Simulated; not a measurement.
# Relaxing BePd

Level of theory: DFT PBE, scalar-relativistic, plane waves, PAW. Run with 420 eV cutoff, 14×14×14 k-mesh, Gaussian smearing of 0.10 eV, no spin polarisation.

What was changed: uniaxial strain along c, with a, b and atoms relaxed: -2.0 %.

Input:

```yaml
crystal:
  lattice:
    - [2.8428990918, 0.0, 0.0]
    - [0.0, 2.8428990918, 0.0]
    - [0.0, 0.0, 2.7721802089]
  atoms:
    - { symbol: Be, position: [0.0, 0.0, 0.0] }
    - { symbol: Pd, position: [0.5, 0.5, 0.5] }
basis:
  ecutwfc: 420
kpoints:
  mp_grid: { grid: [14, 14, 14] }
hamiltonian:
  xc: pbe
scf:
  occupations: { method: gaussian, width: 0.1 }
output:
  forces: true
  stress: true
  eigenvalues: true
relax:
  adjacent_minimum: "off"
  f_tol: 0.008
  max_steps: 40
  cell: { stress_tol: 0.015, fix: [c, angles] }
```

F is the free energy. Steps run on the plane waves of an earlier cell, but the last one, and at times one on the way, on a freshly chosen basis, so a repeated geometry can differ a little in energy. The held parts of the cell keep their stress, so P needn't end at zero.

Steps:

```tsv
step	F − F(1) (eV)	largest force component (eV/Å)	V (Å³/atom)	P (GPa)
1	0.0000	0.000	11.202	1.88
2	-0.0004	0.000	11.272	0.79
3	-0.0004	0.000	11.264	0.91
4	-0.0004	0.000	11.264	0.91
```

Relaxed structure:

```cif
data_structure
_symmetry_space_group_name_H-M 'P 1'
_symmetry_Int_Tables_number 1
_cell_length_a 2.8507
_cell_length_b 2.8507
_cell_length_c 2.7722
_cell_angle_alpha 90.000
_cell_angle_beta 90.000
_cell_angle_gamma 90.000
_cell_volume 22.53
loop_
_atom_site_label
_atom_site_type_symbol
_atom_site_fract_x
_atom_site_fract_y
_atom_site_fract_z
_atom_site_occupancy
Be1 Be 0.00000 0.00000 0.00000 1
Pd1 Pd 0.50000 0.50000 0.50000 1
```

Symmetry: P4/mmm, No. 123, tetragonal system. Conventional cell: a = 2.851 Å, b = 2.851 Å, c = 2.772 Å, α = 90.00°, β = 90.00°, γ = 90.00°. Around Be (site symmetry 4/mmm) lie 8 Pd at 2.45 Å and 6 Be at 2.77 to 2.85 Å. Pd (site symmetry 4/mmm) is surrounded by 8 Be at 2.45 Å and 6 Pd at 2.77 to 2.85 Å.

The run converged. The run took about 30 core-seconds.